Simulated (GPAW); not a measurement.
# Ge2Mo (P1) in GPAW: single point with PBE

Aim: the single point of Ge2Mo with PBE.

All numbers are computed with GPAW 26.7.0; they aren't measurements. Logs are shortened: lines on timing, memory, paths and dates and some standing lists are left out, and cuts for length are marked. The log counts tension as positive stress, the text compression.

## Step 1: The cell of the first run

The typed cell holds 3 atoms: a = 4.719 Å, b = 4.719 Å, c = 4.719 Å, α = 138.80°, β = 138.80°, γ = 59.67°.

The cell comes from a database or a generator and needn't be the stable form of this composition.

## Step 2: Single point, PBE (atoms moved at random, drawn with an rms of 0.05 Å)

Contents of run.py:

```python
from ase import Atoms
from ase.dft.bandgap import bandgap
from ase.io import write
from ase.units import GPa
from gpaw import GPAW, PW

atoms = Atoms(['Mo', 'Ge', 'Ge'],
              cell=[[-1.6600964644, 1.6600964644, 4.0931896642],
                    [1.6600964644, -1.6600964644, 4.0931896642],
                    [1.6600964644, 1.6600964644, -4.0931896642]],
              scaled_positions=[[0.016343, -0.00538, 0.007671],
                                [0.331691, 0.326002, -0.017636],
                                [0.663636, 0.665488, 0.009985]],
              pbc=True)

calc = GPAW(mode=PW(600),
            xc='PBE',
            kpts={'size': (11, 11, 11), 'gamma': True},
            occupations={'name': 'fermi-dirac', 'width': 0.05},
            nbands=23,
            convergence={'density': 1e-05, 'energy': 1e-05},
            maxiter=150,
            txt='gpaw.txt')
atoms.calc = calc
energy = atoms.get_potential_energy()
forces = atoms.get_forces()
stress = atoms.get_stress()
calc.write('gs.gpw')
write('result.traj', atoms)
print(f'Energy: {energy:.6f} eV')
print('Forces (eV/A):')
print(forces.round(4))
print('Stress (GPa):', (stress / GPa).round(3))
print('Fermi level:', round(calc.get_fermi_level(), 4), 'eV')
print(f'Gap: {bandgap(calc)[0]:.4f} eV, direct: {bandgap(calc, direct=True)[0]:.4f} eV')
```

Potentials or basis: GPAW PAW data sets (gpaw-data 1.2.1), pw.

Command:

```bash
$ OMP_NUM_THREADS=1 python run.py
```

gpaw.txt:

```text
__  _  _
 | _ |_)|_||  |
 |__||  | ||/\| - 26.7.0

Input parameters:
  mode=PW(ecut=600.0),
  convergence={'density': 1e-05, 'energy': 1e-05},
  kpts=MonkhorstPack(size=(11, 11, 11), gamma=True),
  maxiter=150,
  nbands=23,
  occupations=Occupations(name='fermi-dirac', width=0.05),
  xc=XC(name='PBE')

Diagonalizing LCAO Hamiltonian
Converting LCAO to pw mode

       Ge

       Ge

       Mo

Atoms  # Å, Bohr magnetons
|   | symbol |         x |         y |        z |    initial magnetic moments |
|---|--------|-----------|-----------|----------|-----------------------------|
| 0 |     Mo | -0.023328 |  0.048797 | 0.013475 | ( 0.0000,  0.0000,  0.0000) |
| 1 |     Ge | -0.038722 | -0.019833 | 2.764250 | ( 0.0000,  0.0000,  0.0000) |
| 2 |     Ge |  0.019651 |  0.013502 | 5.399486 | ( 0.0000,  0.0000,  0.0000) |

Unit cell  # Å
| periodic |         x |         y |         z |  lengths |     angles |
|----------|-----------|-----------|-----------|----------|------------|
|      yes | -1.660096 |  1.660096 |  4.093190 | 4.718691 | 138.803514 |
|      yes |  1.660096 | -1.660096 |  4.093190 | 4.718691 | 138.803514 |
|      yes |  1.660096 |  1.660096 | -4.093190 | 4.718691 |  59.674581 |

Number of symmetries: 1
Symmetry operations  # r_c * U_cc + t_c -> r_c
|   | kind |            matrix            |
|---|------|------------------------------|
| 0 |  E   |  1, 0, 0,  0, 1, 0,  0, 0, 1 |

BZ-sampling:
  Number of BZ points: 1331
  Number of IBZ points: 666

  Monkhorst-Pack size: [11, 11, 11]
  Monkhorst-Pack shift: [0, 0, 0]

K-points  # in reciprocal-cell coordinates
|     |                                coordinates |     weight |
|-----|--------------------------------------------|------------|
|   0 | (  0.00000000,   0.00000000,   0.00000000) | 0.00075131 |
|   1 | (  0.00000000,   0.00000000,   0.09090909) | 0.00150263 |
|   2 | (  0.00000000,   0.00000000,   0.18181818) | 0.00150263 |
|   3 | (  0.00000000,   0.00000000,   0.27272727) | 0.00150263 |
|   4 | (  0.00000000,   0.00000000,   0.36363636) | 0.00150263 |
|   5 | (  0.00000000,   0.00000000,   0.45454545) | 0.00150263 |
|   6 | (  0.00000000,   0.09090909,  -0.45454545) | 0.00150263 |
|   7 | (  0.00000000,   0.09090909,  -0.36363636) | 0.00150263 |
|   8 | (  0.00000000,   0.09090909,  -0.27272727) | 0.00150263 |
|   9 | (  0.00000000,   0.09090909,  -0.18181818) | 0.00150263 |
| ... |                                            |            |
| 665 | (  0.45454545,   0.45454545,   0.45454545) | 0.00150263 |

Plane wave coefficients: 1532
Cutoff: 600.0 eV

Spin-components: 1 (collinear spins)
Bands:           23
Projectors:      16
Spin-degeneracy: 2
Datatype:        complex128

Density:
  Valence electrons: 22.0
  Components: 1
  Grid points: [27 27 27]
  Charge: 0.0  # |e|

Potential:
  Grid points: [27 27 27]

species:
  Mo:
    name:    Molybdenum
    Z:       42.0
    valence: 14
    core:    28
    charge:  0.0  # [|e|]
    compensation charges:
      type: gauss
      rc: 0.38  # [Å]
      lmax: 2
    cutoffs:
      filter: 2.16  # [Å]
      core: 1.42  # [Å]
    projectors
    | kind |    occ | energy [eV] | rcut [Å] |
    |------|--------|-------------|----------|
    |   4s |  2.000 |     -64.307 |    1.238 |
    |   5s |  1.000 |      -4.084 |    1.238 |
    |   4p |  6.000 |     -38.491 |    1.296 |
    |   5p |  0.000 |      -1.044 |    1.296 |
    |   4d |  5.000 |      -3.754 |    1.296 |
    |    d |        |      23.458 |    1.296 |

    Using partial waves for Mo as LCAO basis

  Ge:
    name:    Germanium
    Z:       32.0
    valence: 4
    core:    28
    charge:  0.0  # [|e|]
    compensation charges:
      type: gauss
      rc: 0.32  # [Å]
      lmax: 2
    cutoffs:
      filter: 1.77  # [Å]
      core: 3.42  # [Å]
    projectors
    | kind |    occ | energy [eV] | rcut [Å] |
    |------|--------|-------------|----------|
    |   4s |  2.000 |     -11.726 |    1.005 |
    |   4p |  2.000 |      -3.896 |    1.005 |
    |    s |        |      15.485 |    1.005 |
    |    p |        |      23.315 |    1.005 |
    |    d |        |       0.000 |    1.005 |

    Using partial waves for Ge as LCAO basis

Reference energy: -224329.348337  # eV

eigensolver:
  PPCG
  Converge bands: occupied
  niter=2

density mixing:
  MSR1-Mixer
  Pratt-step length: 0.05
  Maximum mixing coefficient: 0.75
  Old densities: 10
  SVD Regularization: 0.005
  Good broyden scale: 1.0
  Trust region scale: 1.0
  Backstep threshold: 4.0
  History deletion threshold: 6.0
  Fourier metric: weight=20.0, sigma=0.015

occupation numbers:
  Fermi-Dirac:
    width: 0.0500  # eV

poisson solver:
  ecut: 4800.0  # eV

xc functional:
  name: PBE with 2 nearest neighbor stencil

convergence criteria:
- Maximum integral of absolute [dens]ity change: 1e-05 electrons / valence electron
- Maximum [total energy] change in last 3 cyles: 1e-05 eV / valence electron
- Maximum integral of absolute [eigenst]ate change: 4e-08 eV^2 / valence electron
maximum number of iterations: 150

SCF iterations
|iter     | |      energy | eigst |  dens |
|---------|-|-------------|-------|-------|
|iter:   1| |  -21.635981 | +0.28 |       |
|iter:   2| |  -21.339672 | -1.93 | -1.00 |
|iter:   3| |  -20.764803 | -1.53 | -1.06 |
|iter:   4| |  -20.734142 | -2.76 | -1.46 |
|iter:   5| |  -20.726194 | -2.92 | -1.74 |
|iter:   6| |  -20.725968 | -4.33 | -2.32 |
|iter:   7| |  -20.726010 | -5.49 | -3.00 |
|iter:   8| |  -20.726008c| -6.89 | -3.87 |
|iter:   9| |  -20.726008c| -8.00c| -4.32 |
|iter:  10| |  -20.726008c| -7.67c| -4.84 |
|iter:  11| |  -20.726008c| -8.98c| -5.75c|

Converged in 11 steps
Energy contributions relative to reference atoms: (reference = -224329.348337)

Energy contributions:
  Kinetic:          16.424643
  Coulomb:         -15.886755
  Zero:             -0.283091
  External:          0.000000
  Xc:              -20.977927
  Entropy:          -0.005757
  Spinorbit:         0.000000
  ----------------------------
  Free energy:     -20.728886
  Extrapolated:    -20.726008

dipole moment: (5.670692, -18.028234, 15.661951)  # |e|*Ang

Fermi level: 11.794
Eigenvalues  # (at kpt = [0.000, 0.000, 0.000])
| band index |      eig [eV] | occ [0-2] |
|------------|---------------|-----------|
|          0 |       -49.066 |     2.000 |
|        ... |               |           |
|          2 |       -23.186 |     2.000 |
|          3 |       -23.179 |     2.000 |
|          4 |        -1.704 |     2.000 |
|          5 |         5.880 |     2.000 |
|          6 |         7.166 |     2.000 |
|          7 |         9.181 |     2.000 |
|          8 |         9.516 |     2.000 |
|          9 |         9.525 |     2.000 |
|         10 |        12.170 |     0.001 |
|         11 |        14.608 |     0.000 |
|         12 |        15.317 |     0.000 |
|         13 |        15.419 |     0.000 |
|         14 |        15.464 |     0.000 |
|         15 |        16.551 |     0.000 |
|         16 |        16.715 |     0.000 |
|         17 |        17.111 |     0.000 |
|        ... |               |           |
|         22 |        28.101 |     0.000 |

No gap
No difference between direct/indirect transitions

Forces  # eV/Ang
|        x |        y |        z |
|----------|----------|----------|
|  0.12851 | -0.38869 | -0.21021 |  # Mo   0
|  0.22469 |  0.33627 | -0.12758 |  # Ge   1
| -0.35320 |  0.05241 |  0.33781 |  # Ge   2

Stress tensor  # eV/Ang^3
|         x |         y |         z |
|-----------|-----------|-----------|
| -0.020517 | -0.000113 |  0.000999 |
| -0.000113 | -0.020231 | -0.000547 |
|  0.000999 | -0.000547 | -0.035841 |

# Writing to gs.gpw (mode='')
```

Run time: 19 min. Hardware: 1 thread of Arm Neoverse N1, shared host; peak memory 0.76 GiB.

What came out:

* Free energy: -20.7289 eV
* Pressure: 4.1 GPa
* Largest force: 0.492 eV/Å
* Band gap on the k mesh: none (metal or under the smearing width)

Forces on the atoms (eV/Å):
```
Mo   0.129 -0.389 -0.210
Ge   0.225  0.336 -0.128
Ge  -0.353  0.052  0.338
```
